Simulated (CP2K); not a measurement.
The system is TaSeS.

```
Ta Se S
1.0
     3.43333    0.00000    0.00000
    -1.71666    2.97335    0.00000
     0.00000    0.00000    6.39995
Ta Se S
1 1 1
Direct
  0.00000 0.00000 0.01060
  0.66667 0.33333 0.74391
  0.33333 0.66667 0.24549
```

The cell comes from a database or a generator and needn't be the stable form of this composition.

Base run:

| Property | Result |
| --- | --- |
| Program | CP2K 2026.2 |
| Functional | TASK |
| Potentials or basis | POTENTIAL_UZH Ta GTH-SCAN-q13, Se GTH-SCAN-q6, S GTH-SCAN-q6; TZVP-MOLOPT-SCAN-GTH basis |
| Density cutoff | 9184 eV |
| k mesh | 9 × 9 × 4 |
| Occupations | fermi-dirac, width 0.05 eV |
| Spin | no spin polarisation |

Its results: band gap on the k mesh none (metal or under the smearing width); pressure 1.5 GPa; largest force 0.945 eV/Å.

Question: The run is repeated on the same cell with these changes: functional from TASK to r2SCAN; ngrids from 5 to 4. What comes out?

Answer: Band gap on the k mesh none (metal or under the smearing width); pressure -3.1 GPa; largest force 0.667 eV/Å.

Caveats: the basis of atomic orbitals isn't converged, which shifts pressures, moduli and gaps; the potentials were made for another functional, which shifts forces and pressure (some runs).

Not every run made on this cell is shown here.

Wall time of the runs with 3 atoms in the input: r2SCAN band structure, 99 s; TASK band structure, 1.7 min. They ran on one thread of Arm Neoverse V2. Launch command: `OMP_NUM_THREADS=1 cp2k.psmp -i tases_bands.inp -o tases_bands.out`. Each time covers all that its run computed. The hosts were shared with other jobs, which can slow a run.
